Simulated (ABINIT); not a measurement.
SrO in ABINIT: the effect of target pressure

Crystal: SrO.

```
Sr O
1.0
     0.00000    2.56630    2.56630
     2.56630    0.00000    2.56630
     2.56630    2.56630    0.00000
Sr O
1 1
Direct
  0.50000 0.50000 0.50000
  0.00000 0.00000 0.00000
```

Alike in all runs:

```yaml
Program: ABINIT 10.8.3 (patched build)
Task: relaxation of cell and atoms
Functional: PBE
Potentials_or_basis: JTH PAW PBE v2.0
Cutoff: 626 eV
k_mesh: 9 × 9 × 9
Occupations: fermi-dirac, width 0.05 eV
Spin: no spin polarisation
```

Each run relaxes the cell or the atoms first.

```csv
target pressure,relaxed volume (Å³/atom),gap on the mesh (eV)
0 GPa,17.50,3.38
5 GPa,?,?
10 GPa,15.91,3.33
20 GPa,14.86,3.23
30 GPa,14.08,3.10
```

Problem. What does the run with target pressure 5 GPa give?

Solution. Relaxed volume 16.60 Å³/atom; gap on the mesh 3.36 eV.

Worked out: In Murnaghan's law V^(-B') rises as a straight line in P. The other rows fit best with B' = 4.0, V0 = 17.50 Å³/atom and B0 = 87 GPa, which gives 16.61 Å³/atom at 5 GPa, against the run's 16.60. A parabola through the other rows of the gap on the mesh, of slope -0.0054 eV per GPa there, gives 3.36 eV, against the run's 3.36.

Caveats: an odd mesh through Γ misses points on the zone boundary, where band edges often lie; the volume moved by over 15 % (some runs).

Run times: 5 timed runs behind this (PBE cell relaxation; inputs of 2 atoms) took 48 to 75 s of wall time each (median 64 s), on one thread of Arm Neoverse V2. Launch command: `abinit run.abi > log 2>&1`. The hosts were shared with other jobs.
